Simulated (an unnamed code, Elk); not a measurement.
Spin–orbit splittings in GaNi

```
Ga Ni
1.0
     2.87758    0.00000    0.00000
     0.00000    2.87758    0.00000
     0.00000    0.00000    2.87758
Ga Ni
1 1
Direct
  0.00000 0.00000 0.00000
  0.50000 0.50000 0.50000
```

Atoms are numbered in the order listed.

Structure from Materials Project entry mp-1941 (possibly hypothetical), not relaxed further.

Spin polarisation is left out, and whether a magnetic state lies lower isn't shown here.

Methods: DFT, PBE, all-electron APW+lo, Dirac cores, scalar-relativistic bands (Elk 11.2.3 with local patches); DFT, PBE, all-electron APW+lo, Dirac cores, scalar-relativistic bands with second-variational spin-orbit coupling (Elk 11.2.3 with local patches).

Numerical set-up: a Γ-centred 10×10×10 k mesh, Fermi–Dirac smearing of 0.0816 eV, R·Kmax = 8 on the mean sphere radius, lmax = 10, no spin polarisation; the unnamed code's LAPW agrees with Elk's plain run of this crystal in finding no gap (where the two part, Elk's levels and gaps are left out).

Levels between -4 and 3 eV, each run counted from its own valence-band top where it has a gap, else its Fermi level. Scalar levels are listed once for both spins; with the coupling every spinor state is counted. Levels near the edges of the range can cross them.

Question: At Γ (0.000, 0.000, 0.000) the scalar-relativistic levels are -3.00 (×2), -1.47 (×3). What are they with spin–orbit coupling?

Answer: -3.01 (×4), -1.52 (×4), -1.38 (×2).

Question: At X (0.000, 0.500, 0.000) the scalar-relativistic levels are -2.81, -2.33 (×2), -1.47, -0.69. What are they with spin–orbit coupling?

Answer: -2.83 (×2), -2.39 (×2), -2.29 (×2), -1.47 (×2), -0.68 (×2).

Question: At R (0.500, 0.500, 0.500) the scalar-relativistic levels are -0.98 (×2), 0.54. What are they with spin–orbit coupling?

Answer: -0.99 (×4), 0.54 (×2).

Wall times with 2 atoms in the input: unnamed code, 47 s on one thread of Arm Neoverse V1. The times give a sense of scale. Some hosts were shared, so the times are rough. The unnamed code was a development build.
